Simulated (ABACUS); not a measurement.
# TiSe2 (P-3m1) in ABACUS: a series of runs

One crystal, TiSe2, is run at these levels: PBEsol; tasks: band structure, equation of state.

The COD entry that gives the cell may itself be a prediction, so a difference from it is no test against experiment.

Everything below comes from runs of ABACUS 3.10.1. Logs are shortened: lines on timing, memory, paths and dates and some standing lists are left out, and cuts for length are marked.

## (1) The structure

Symmetry: P-3m1, No. 164, trigonal system. The conventional cell has a = 3.536 Å, b = 3.536 Å, c = 6.004 Å, α = 90.00°, β = 90.00°, γ = 120.00°. Around Se (site symmetry 3m) lie 3 Ti at 2.55 Å. Ti (site symmetry -3m) is surrounded by 6 Se at 2.55 Å.

## (2) Band structure, PBEsol

INPUT

```
INPUT_PARAMETERS
suffix              TiSe2
calculation         nscf
basis_type          pw
pseudo_dir          ./
symmetry            -1
dft_functional      pbesol
ecutwfc             105.0
pseudo_rcut         10
nspin               1
nbands              42
ks_solver           dav
smearing_method     fd
smearing_sigma      0.00367493
scf_thr             1e-08
scf_nmax            100
mixing_type         broyden
mixing_beta         0.7
init_chg            file
pw_diag_thr         1e-07
out_band            1
kpar                4
```

STRU

```
ATOMIC_SPECIES
Se 78.9710 Se.upf
Ti 47.8670 Ti.upf

LATTICE_CONSTANT
1.8897261246

LATTICE_VECTORS
3.5360000000 0.0000000000 0.0000000000
-1.7680000000 3.0622658278 0.0000000000
0.0000000000 0.0000000000 6.0040000000

ATOMIC_POSITIONS
Direct

Se
0.0
2
0.6666666667 0.3333333333 0.7448000000 1 1 1
0.3333333333 0.6666666667 0.2552000000 1 1 1

Ti
0.0
1
0.0000000000 0.0000000000 0.0000000000 1 1 1
```

KPT

```
K_POINTS
12
Line
0.00000000 0.00000000 0.00000000 10 // G
0.50000000 0.00000000 0.00000000 10 // M
0.33333333 0.33333333 0.00000000 10 // K
0.00000000 0.00000000 0.00000000 10 // G
0.00000000 0.00000000 0.50000000 10 // A
0.50000000 0.00000000 0.50000000 10 // L
0.33333333 0.33333333 0.50000000 10 // H
0.00000000 0.00000000 0.50000000 1 // A
0.50000000 0.00000000 0.50000000 10 // L
0.50000000 0.00000000 0.00000000 1 // M
0.33333333 0.33333333 0.00000000 10 // K
0.33333333 0.33333333 0.50000000 1 // H
```

Potentials or basis: PseudoDojo NC SR 0.4 PBEsol stringent, plane waves.

Run with:

```sh
> OMP_NUM_THREADS=1 mpirun -np 4 abacus > log
```

running log:

```text
ABACUS v3.10.1

               Atomic-orbital Based Ab-initio Computation at UStc

 ------------------------------------------------------------------------------------

 READING GENERAL INFORMATION
                           global_out_dir = OUT.TiSe2/
                           global_in_card = INPUT
                               pseudo_dir = ./
                              orbital_dir =
                                    DSIZE = 4
                                    GSIZE = 1

 READING UNITCELL INFORMATION
                                    ntype = 2
                  lattice constant (Bohr) = 1.88973
              lattice constant (Angstrom) = 1

 READING ATOM TYPE 1
                               atom label = Se
                      L=0, number of zeta = 1
                      L=1, number of zeta = 1
                      L=2, number of zeta = 1
             number of atom for this type = 2

 READING ATOM TYPE 2
                               atom label = Ti
                      L=0, number of zeta = 1
                      L=1, number of zeta = 1
                      L=2, number of zeta = 1
             number of atom for this type = 1

                        TOTAL ATOM NUMBER = 3
DIRECT COORDINATES
    atom                   x                   y                   z     mag                  vx                  vy                  vz
taud_Se1            0.6666666667        0.3333333333        0.7448000000  0.0000        0.0000000000        0.0000000000        0.0000000000
taud_Se2            0.3333333333        0.6666666667        0.2552000000  0.0000        0.0000000000        0.0000000000        0.0000000000
taud_Ti1            0.0000000000        0.0000000000        0.0000000000  0.0000        0.0000000000        0.0000000000        0.0000000000

                          Volume (Bohr^3) = 438.725
                             Volume (A^3) = 65.0123

 Lattice vectors: (Cartesian coordinate: in unit of a_0)
               +3.536                  +0                  +0
               -1.768            +3.06227                  +0
                   +0                  +0              +6.004
 Reciprocal vectors: (Cartesian coordinate: in unit of 2 pi/a_0)
            +0.282805           +0.163278                  -0
                   -0           +0.326556                  -0
                   +0                  -0           +0.166556
 The esolver type has been set to : ksdft_pw

                PAO radial cut off (Bohr) = 10

 Read in pseudopotential file is Se.upf
                     pseudopotential type = NC
          exchange-correlation functional = PBESOL
                 nonlocal core correction = 1
                        valence electrons = 24
                                     lmax = 2
                           number of zeta = 5
                     number of projectors = 6
                           L of projector = 0
[... 5 lines left out ...]
                PAO radial cut off (Bohr) = 10

 Read in pseudopotential file is Ti.upf
                     pseudopotential type = NC
          exchange-correlation functional = PBESOL
                 nonlocal core correction = 1
                        valence electrons = 12
                                     lmax = 2
                           number of zeta = 4
                     number of projectors = 6
                           L of projector = 0
                           L of projector = 0
                           L of projector = 1
                           L of projector = 1
                           L of projector = 2
                           L of projector = 2
     initial pseudo atomic orbital number = 36

 SETUP THE ELECTRONS NUMBER
            electron number of element Se = 24
      total electron number of element Se = 48
            electron number of element Ti = 12
      total electron number of element Ti = 12
            AUTOSET number of electrons:  = 60
                           occupied bands = 30
                                   NBANDS = 42
                                   NLOCAL = 27

%%%%%%%%%%%%%%%%%%%%%%%%%%%%%%%%%%%%%%%%%%%%%%%%%%%%%%%%%%%%%%%%%%%%%%%%%%%%%%%%%%%%%%%%%%%%%%%%%%%%%%%%%%
 Warning: the number of valence electrons in pseudopotential > 6 for Se: [Ar] 3d10 4s2 4p4
 Warning: the number of valence electrons in pseudopotential > 4 for Ti: [Ar] 3d2 4s2
 Pseudopotentials with additional electrons can yield (more) accurate outcomes, but may be less efficient.
 If you're confident that your chosen pseudopotential is appropriate, you can safely ignore this warning.
%%%%%%%%%%%%%%%%%%%%%%%%%%%%%%%%%%%%%%%%%%%%%%%%%%%%%%%%%%%%%%%%%%%%%%%%%%%%%%%%%%%%%%%%%%%%%%%%%%%%%%%%%%

 SETUP THE PLANE WAVE BASIS
 energy cutoff for charge/potential (unit:Ry) = 420
            fft grid for charge/potential = [ 45, 45, 75 ]
                        fft grid division = [ 1, 1, 1 ]
        big fft grid for charge/potential = [ 45, 45, 75 ]
                                     nbxx = 151875
                                     nrxx = 151875

 SETUP PLANE WAVES FOR CHARGE/POTENTIAL
                    number of plane waves = 63687
                         number of sticks = 1285

 PARALLEL PW FOR CHARGE/POTENTIAL
     PROC   COLUMNS(POT)             PW
        1           1285          63687
 --------------- sum -------------------
        1           1285          63687
                            number of |g| = 2877
                                  max |g| = 37.9782
                                  min |g| = 0

----------- Double Check Mixing Parameters Begin ------------
mixing_type: broyden
mixing_beta: 0.7
mixing_gg0: 1
mixing_gg0_min: 0.1
mixing_ndim: 8
----------- Double Check Mixing Parameters End ------------

 SETUP K-POINTS
                                    nspin = 1
                                   nkstot = 93
K-POINTS DIRECT COORDINATES
 KPOINTS    DIRECT_X    DIRECT_Y    DIRECT_Z  WEIGHT
       1  0.00000000  0.00000000  0.00000000  1.0000
       2  0.05000000  0.00000000  0.00000000  1.0000
       3  0.10000000  0.00000000  0.00000000  1.0000
       4  0.15000000  0.00000000  0.00000000  1.0000
       5  0.20000000  0.00000000  0.00000000  1.0000
       6  0.25000000  0.00000000  0.00000000  1.0000
[... 22 lines left out ...]
      29  0.06666667  0.06666667  0.00000000  1.0000
      30  0.03333333  0.03333333  0.00000000  1.0000
[... 63 further k points ...]

           k-point number in this process = 24
       minimum distributed K point number = 23

[... K-POINTS CARTESIAN COORDINATES: 24 rows ...]

[... K-POINTS DIRECT COORDINATES: 24 rows ...]

 SETUP PLANE WAVES FOR WAVE FUNCTIONS
     energy cutoff for wavefunc (unit:Ry) = 105
              fft grid for wave functions = [ 45, 45, 75 ]
                    number of plane waves = 9525
                         number of sticks = 367

 PARALLEL PW FOR WAVE FUNCTIONS
     PROC   COLUMNS(POT)             PW
        1            367           9525
 --------------- sum -------------------
        1            367           9525

 SETUP NONLOCAL PSEUDOPOTENTIALS IN PLANE WAVE BASIS
 Se non-local projectors:
 projector 1 L=0
 projector 2 L=0
 projector 3 L=1
 projector 4 L=1
 projector 5 L=2
 projector 6 L=2
 Ti non-local projectors:
 projector 1 L=0
 projector 2 L=0
 projector 3 L=1
 projector 4 L=1
 projector 5 L=2
 projector 6 L=2
      TOTAL NUMBER OF NONLOCAL PROJECTORS = 54

 Init Non-Local PseudoPotential table :
 Init Non-Local-Pseudopotential done.

                                     npwx = 8013

 Make real space PAO into reciprocal space.
       max mesh points in Pseudopotential = 1001
     dq(describe PAO in reciprocal space) = 0.01
                                    max q = 1234

 number of pseudo atomic orbitals for Se is 5
WARNING: norm of atomic wavefunction # 5 of atomic type Se is 0.999992, renormalized

 number of pseudo atomic orbitals for Ti is 4
WARNING: norm of atomic wavefunction # 3 of atomic type Ti is 0.999985, renormalized
WARNING: norm of atomic wavefunction # 4 of atomic type Ti is 0.999645, renormalized

 -------------------------------------------
 NONSELF-CONSISTENT
 -------------------------------------------
                                 init_chg = file
 try to read charge from file
 Read in the charge density: OUT.TiSe2//TiSe2-CHARGE-DENSITY.restart

 PW ALGORITHM --------------- ION=   1  ELEC=   1--------------------------------

 k(1/93) Iter steps (avg)=14 threshold=1e-07
 k(2/93) Iter steps (avg)=14 threshold=1e-07
 k(3/93) Iter steps (avg)=11 threshold=1e-07
 k(4/93) Iter steps (avg)=11 threshold=1e-07
 k(5/93) Iter steps (avg)=15 threshold=1e-07
 k(6/93) Iter steps (avg)=11 threshold=1e-07

 k(7/93) Iter steps (avg)=9 threshold=1e-07
 k(8/93) Iter steps (avg)=9 threshold=1e-07
 k(9/93) Iter steps (avg)=10 threshold=1e-07
 k(10/93) Iter steps (avg)=10 threshold=1e-07
 k(11/93) Iter steps (avg)=10 threshold=1e-07
 k(12/93) Iter steps (avg)=10 threshold=1e-07
 k(13/93) Iter steps (avg)=10 threshold=1e-07
 k(14/93) Iter steps (avg)=10 threshold=1e-07
 k(15/93) Iter steps (avg)=9 threshold=1e-07
 k(16/93) Iter steps (avg)=10 threshold=1e-07
 k(17/93) Iter steps (avg)=9 threshold=1e-07
 k(18/93) Iter steps (avg)=10 threshold=1e-07
 k(19/93) Iter steps (avg)=10 threshold=1e-07
 k(20/93) Iter steps (avg)=10 threshold=1e-07

 k(21/93) Iter steps (avg)=10 threshold=1e-07
 k(22/93) Iter steps (avg)=10 threshold=1e-07
 k(23/93) Iter steps (avg)=10 threshold=1e-07
 k(24/93) Iter steps (avg)=10 threshold=1e-07
[... levels at 24 k points of this process ...]

 Density error is 0.00000000000
                          Error Threshold = 1.00000000000e-07
----------------------------------------------------------
     Energy           Rydberg                 eV
----------------------------------------------------------
 E_KohnSham     -1471.1627470802     -20016.1960456232
 E_KS(sigma->0) -1471.1619244161     -20016.1848527038
 E_Harris       -1471.1627470802     -20016.1960456232
 E_band         -243.1836187841      -3308.6828757242
 E_one_elec     -1253.7766320256     -17058.5062147972
 E_Hartree      582.0525632395       7919.2313955629
 E_xc           -131.4960912543      -1789.0961057864
 E_Ewald        -667.9409417116      -9087.8027347637
 E_entropy(-TS) -0.0016453282        -0.0223858388
 E_descf        0.0000000000         0.0000000000
 E_exx          0.0000000000         0.0000000000
 E_Fermi        0.7898279055         10.7461599546
----------------------------------------------------------

 charge density convergence is achieved
 final etot is -20016.196046 eV
 EFERMI = 10.746159955 eV

 STATE ENERGY(eV) AND OCCUPATIONS    NSPIN == 1
 1/24 kpoint (Cartesian) = 0.0000 0.0000 0.0000 (7993 pws)
       1       -196.770      0.0215054
       2       -196.770      0.0215054
       3       -136.452      0.0215054
       4       -136.452      0.0215054
       5       -136.452      0.0215054
       6       -136.452      0.0215054
[... 34 lines left out ...]
      41        22.8500        0.00000
      42        22.8500        0.00000

 2/24 kpoint (Cartesian) = 0.014140 0.0081639 0.0000 (7981 pws)
       1       -196.770      0.0215054
       2       -196.770      0.0215054
       3       -136.452      0.0215054
       4       -136.452      0.0215054
       5       -136.452      0.0215054
       6       -136.452      0.0215054
[... 34 lines left out ...]
      41        22.3032        0.00000
      42        22.9046        0.00000

 3/24 kpoint (Cartesian) = 0.028281 0.016328 0.0000 (7967 pws)
       1       -196.770      0.0215054
       2       -196.770      0.0215054
       3       -136.452      0.0215054
       4       -136.452      0.0215054
       5       -136.452      0.0215054
       6       -136.452      0.0215054
[... 34 lines left out ...]
      41        21.6961        0.00000
      42        21.8700        0.00000

 4/24 kpoint (Cartesian) = 0.042421 0.024492 0.0000 (7989 pws)
       1       -196.770      0.0215054
       2       -196.770      0.0215054
       3       -136.452      0.0215054
       4       -136.452      0.0215054
       5       -136.452      0.0215054
       6       -136.452      0.0215054
[... 34 lines left out ...]
      41        21.0224        0.00000
      42        21.8570        0.00000

 5/24 kpoint (Cartesian) = 0.056561 0.032656 0.0000 (7965 pws)
       1       -196.770      0.0215054
       2       -196.770      0.0215054
       3       -136.452      0.0215054
       4       -136.452      0.0215054
       5       -136.452      0.0215054
       6       -136.452      0.0215054
[... 34 lines left out ...]
      41        21.1075        0.00000
      42        22.1837        0.00000

 6/24 kpoint (Cartesian) = 0.070701 0.040819 0.0000 (7973 pws)
       1       -196.770      0.0215054
       2       -196.770      0.0215054
       3       -136.452      0.0215054
       4       -136.452      0.0215054
       5       -136.452      0.0215054
       6       -136.452      0.0215054
[... 34 lines left out ...]
      41        20.8582        0.00000
      42        22.2041        0.00000

[... levels at 18 further k points ...]

 --------------------------------------------
 !FINAL_ETOT_IS -20016.19604562322 eV
 --------------------------------------------

 Output bands in file: OUT.TiSe2/BANDS_1.dat
```

Wall time 23 s (4 MPI ranks of Intel Xeon 6975P-C (Granite Rapids), shared host); peak memory 1.1 GiB.

Levels at the corners of the path, in eV from the Fermi level:
```csv
point,band 26,band 27,band 28,band 29,band 30,band 31,band 32,band 33,band 34,band 35
Γ,-2.31,-2.31,0.19,0.46,0.46,0.48,0.48,0.63,3.35,3.35
M,-3.80,-2.78,-2.73,-2.28,-1.39,0.08,1.36,1.74,3.22,3.69
K,-3.98,-3.98,-2.59,-2.59,-2.39,1.09,1.63,1.63,2.61,2.61
Γ,-2.31,-2.31,0.19,0.46,0.46,0.48,0.48,0.63,3.35,3.35
A,-2.61,-2.25,-2.25,0.26,0.26,0.44,0.44,1.21,3.68,3.68
L,-4.59,-2.71,-2.49,-1.21,-0.99,-0.18,1.36,1.71,3.13,3.91
H,-4.31,-3.83,-3.16,-2.07,-2.07,1.10,1.26,1.26,3.45,3.45
A,-2.61,-2.25,-2.25,0.26,0.26,0.44,0.44,1.21,3.68,3.68
L,-4.59,-2.71,-2.49,-1.21,-0.99,-0.18,1.36,1.71,3.13,3.91
M,-3.80,-2.78,-2.73,-2.28,-1.39,0.08,1.36,1.74,3.22,3.69
K,-3.98,-3.98,-2.59,-2.59,-2.39,1.09,1.63,1.63,2.61,2.61
H,-4.31,-3.83,-3.16,-2.07,-2.07,1.10,1.26,1.26,3.45,3.45
```

Caveat: the density is read from an earlier self-consistent run, whose mesh may be coarse; this functional lacks dispersion, which binds the layers, so the pressure and a relaxed spacing across them are unreliable.

## (3) Equation of state, PBEsol, 20.37 Å³/atom (volume scaled by 0.94)

INPUT

```
INPUT_PARAMETERS
suffix              TiSe2
calculation         scf
basis_type          pw
pseudo_dir          ./
latname             hexagonal
symmetry            1
dft_functional      pbesol
ecutwfc             105
pseudo_rcut         10
nspin               1
nbands              36
ks_solver           dav
smearing_method     fd
smearing_sigma      0.00367493
scf_thr             1e-08
scf_nmax            100
mixing_type         broyden
mixing_beta         0.7
cal_force           1
cal_stress          1
kpar                4
```

STRU

```
ATOMIC_SPECIES
Se 78.9710 Se.upf
Ti 47.8670 Ti.upf

LATTICE_CONSTANT
6.5456644939

LATTICE_PARAMETERS
1.6979638009

ATOMIC_POSITIONS
Direct

Se
0.0
2
0.6666666667 0.3333333333 0.7448000000 1 1 1
0.3333333333 0.6666666667 0.2552000000 1 1 1

Ti
0.0
1
0.0000000000 0.0000000000 0.0000000000 1 1 1
```

KPT

```
K_POINTS
0
Gamma
7 7 4 0 0 0
```

Potentials or basis: PseudoDojo NC SR 0.4 PBEsol stringent, plane waves.

Run with:

```sh
> OMP_NUM_THREADS=1 mpirun -np 4 abacus > log
```

It took 24 s on 4 MPI ranks of Intel Xeon 6975P-C (Granite Rapids), shared host; peak memory 0.76 GiB.

Results (log left out):

| Quantity | Value |
| --- | --- |
| Free energy | -20017.0001 eV |
| Pressure | 3.1 GPa |
| Largest force | 0.597 eV/Å |
| Band gap on the k mesh | none (metal or under the smearing width) |

Caveat: this functional lacks dispersion, which binds the layers, so the pressure and a relaxed spacing across them are unreliable.

## (4) Equation of state, PBEsol, 21.24 Å³/atom (volume scaled by 0.98)

INPUT is that of step 3.

STRU: that of step 3 with these lines changed.

```diff
@@ -5,3 +5,3 @@
 LATTICE_CONSTANT
-6.5456644939
+6.6372241074
```

KPT is that of step 3.

Run with:

```sh
> OMP_NUM_THREADS=1 mpirun -np 4 abacus > log
```

Wall time 22 s (4 MPI ranks of Intel Xeon 6975P-C (Granite Rapids), shared host); peak memory 0.72 GiB.

It converged, with:

```yaml
Free_energy: -20017.0189 eV
Pressure: -0.7 GPa
Largest_force: 0.120 eV/Å
Band_gap_on_the_k_mesh: none (metal or under the smearing width)
```

Caveat: this functional lacks dispersion, which binds the layers, so the pressure and a relaxed spacing across them are unreliable.

## (5) Equation of state, PBEsol, 22.10 Å³/atom (volume scaled by 1.02)

INPUT is that of step 4.

STRU: that of step 4 with these lines changed.

```diff
@@ -5,3 +5,3 @@
 LATTICE_CONSTANT
-6.6372241074
+6.7263249960
```

KPT is that of step 4.

Run with:

```sh
> OMP_NUM_THREADS=1 mpirun -np 4 abacus > log
```

Wall time 28 s (4 MPI ranks of Intel Xeon 6975P-C (Granite Rapids), shared host); peak memory 0.76 GiB.

The run converged. Its results:

* Free energy: -20016.9816 eV
* Pressure: -3.8 GPa
* Largest force: 0.264 eV/Å
* Band gap on the k mesh: none (metal or under the smearing width)

Caveat: this functional lacks dispersion, which binds the layers, so the pressure and a relaxed spacing across them are unreliable.

## (6) Equation of state, PBEsol, 22.97 Å³/atom (volume scaled by 1.06)

INPUT is that of step 5.

STRU: that of step 5 with these lines changed.

```diff
@@ -5,3 +5,3 @@
 LATTICE_CONSTANT
-6.7263249960
+6.8131258600
```

KPT is that of step 5.

Potentials or basis: PseudoDojo NC SR 0.4 PBEsol stringent, plane waves.

Run with:

```sh
> OMP_NUM_THREADS=1 mpirun -np 4 abacus > log
```

Run time: 25 s. Hardware: 4 MPI ranks of Intel Xeon 6975P-C (Granite Rapids), shared host; peak memory 0.8 GiB.

The run converged. Its results:

```
Free energy            : -20016.8987 eV
Pressure               : -6.3 GPa
Largest force          : 0.611 eV/Å
Band gap on the k mesh : none (metal or under the smearing width)
```

Caveat: this functional lacks dispersion, which binds the layers, so the pressure and a relaxed spacing across them are unreliable.

## (7) Equation of state, PBEsol

This step only gathers the single runs of the series.

Results:

```
Equilibrium volume                        : 21.07 Å³/atom
Bulk modulus at fixed shape and positions : 87 GPa
Pressure derivative of the bulk modulus   : 4.1 (rough: it moves with the points fitted)
```

Energy against volume, from the lowest point:
| volume (Å³/atom) | energy (meV/atom) |
| --- | --- |
| 20.371 | 6.26 |
| 21.237 | 0.00 |
| 22.104 | 12.44 |
| 22.971 | 40.06 |

Caveat: the cell was scaled at fixed shape and fractional positions, which overstates the stiffness of a crystal with free parameters, most of all of layers and chains; this functional lacks dispersion, which binds the layers, so the pressure and a relaxed spacing across them are unreliable.
